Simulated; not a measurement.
# How much do the gradients of NaPH4O5 depend on the method?

Cell: a Materials Project structure (computed, not necessarily an observed phase), taken as it stands.

Space group Pna2_1 (No. 33); a = 7.6463, b = 7.8771, c = 7.5565 Å.

| site | Wyckoff | site symmetry | x | y | z |
| --- | --- | --- | --- | --- | --- |
| Na | 4a | 1 | 0.5041 | 0.4855 | 0.9835 |
| H5 | 4a | 1 | 0.1898 | 0.7283 | 0.2115 |
| H7 | 4a | 1 | 0.7844 | 0.3392 | 0.3412 |
| H9 | 4a | 1 | 0.2766 | 0.9051 | 0.2280 |
| H12 | 4a | 1 | 0.9482 | 0.6034 | 0.4638 |
| P | 4a | 1 | 0.3800 | 0.8787 | 0.7455 |
| O25 | 4a | 1 | 0.7730 | 0.0004 | 0.2354 |
| O26 | 4a | 1 | 0.5707 | 0.1971 | 0.0555 |
| O27 | 4a | 1 | 0.1618 | 0.8509 | 0.2124 |
| O28 | 4a | 1 | 0.8377 | 0.7873 | 0.8564 |
| O30 | 4a | 1 | 0.0480 | 0.5465 | 0.8270 |

One atom of each set is listed.

First run. Method: Kohn–Sham DFT, PBE, plane waves and PAW, scalar-relativistic, 420 eV cutoff, Γ-centred 3×3×3 k-points, Fermi–Dirac smearing 0.02 eV.

```csv
site,V_zz (10²¹ V/m²),η
Na,0.53,0.52
H5,3.38,0.13
H7,2.19,0.14
H9,3.60,0.12
H12,2.26,0.12
P,-3.75,0.52
O25,7.86,0.17
O26,10.99,0.98
O27,-13.97,0.78
O28,11.63,0.81
O30,8.68,0.30
```

Second run. The same atoms and settings, except that the functional is r2SCAN and the cutoff is 500 eV.

Task: Given the first result, estimate the second.

Result: 

```csv
site,V_zz,η,change of V_zz
Na,0.56,0.55,+0.03
H5,3.29,0.14,-0.09
H7,2.09,0.15,-0.10
H9,3.51,0.13,-0.09
H12,2.15,0.13,-0.11
P,-3.94,0.54,-0.19
O25,7.99,0.16,+0.13
O26,11.19,0.98,+0.20
O27,-14.33,0.78,-0.36
O28,11.82,0.82,+0.19
O30,8.81,0.28,+0.13
```

The largest change of V_zz is on O27, from -13.97 to -14.33. In per cent, |V_zz| changes by +6 on Na, -5 to -2 on H, +5 on P, +1 to +3 on O (all sites that start above 0.5).

The lattice is static: at room temperature water may turn and average the couplings of its hydrogen.
For the second run: The largest force is 0.6 eV/Å, so the atoms aren't at the calculated equilibrium and relaxing them would move these values.

Of two timed runs behind this (inputs of 44 atoms), the shorter took 1.7 min of wall time and the longer 3.4 min, on one thread of Arm Neoverse V1. Launch command: `dft run input.yaml --threads 1 --pin off --max-ram 2560MiB --backend cpu --events-out ev --progress --plain --runs-dir out`. The hosts were shared, so the times are rough. The program was a development build.
